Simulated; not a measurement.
# Two runs on TiPd

The cell is COD entry 1523469, as deposited and not checked against the literature; nothing was relaxed. The listed cell was then made from it by scaling, straining or moving an atom.

First run: DFT, PBE, PAW with the program's default frozen-core files, scalar-relativistic.

Command: `dft run input.yaml --threads 1 --pin off --max-ram 2048MiB --backend cpu --events-out ev --progress --plain --runs-dir out` The run took 4.4 s on 1 thread of Arm Neoverse V2, with other jobs on the host, peak memory 0.37 GiB.

```yaml
crystal:
  lattice:
    - [3.2218469042, 0.0, 0.0]
    - [0.0, 3.2218469042, 0.0]
    - [0.0, 0.0, 3.2218469042]
  atoms:
    - { symbol: Ti, position: [0.5, 0.5, 0.5] }
    - { symbol: Pd, position: [0.0, 0.0, 0.0] }
kpoints:
  mp_grid: { grid: [13, 13, 13] }
scf:
  occupations: { method: fermi_dirac, width: 0.08 }
hamiltonian:
  xc: pbe
  pseudopotentials: { kind: paw }
output:
  forces: true
  stress: true
  eigenvalues: true
  efg: { contact_densities: true }
```

Result: converged; pressure -5.79 GPa; no gap on the k mesh; 6 SCF iterations.

Spin polarisation is left out, and whether a magnetic state lies lower isn't shown here.

A second input differs as follows:

```diff
@@ -10,5 +10,7 @@
   mp_grid: { grid: [13, 13, 13] }
 scf:
-  occupations: { method: fermi_dirac, width: 0.08 }
+  occupations: { method: fermi_dirac, width: 0.3 }
+  n_extra_bands: 0
+  max_iter: 50
 hamiltonian:
   xc: pbe
```

Problem. What is wrong with it, and what does the program do?

Solution. The fault is too few bands. The run refused before any iteration. The log ends:
```
Error: inconsistent input (scf.n_extra_bands, scf.occupations.method): n_bands = 15 leaves no empty band above the 15 bands per channel that the deck's 30 electrons occupy, and the occupations search for the Fermi level (a smearing at a finite width, or tetrahedra): a level found among occupied bands alone can fill a metal as an insulator; raise scf.n_extra_bands until at least 16 bands are solved (omitted, it auto-derives to 21) (see scf.n_extra_bands in the input reference)
```
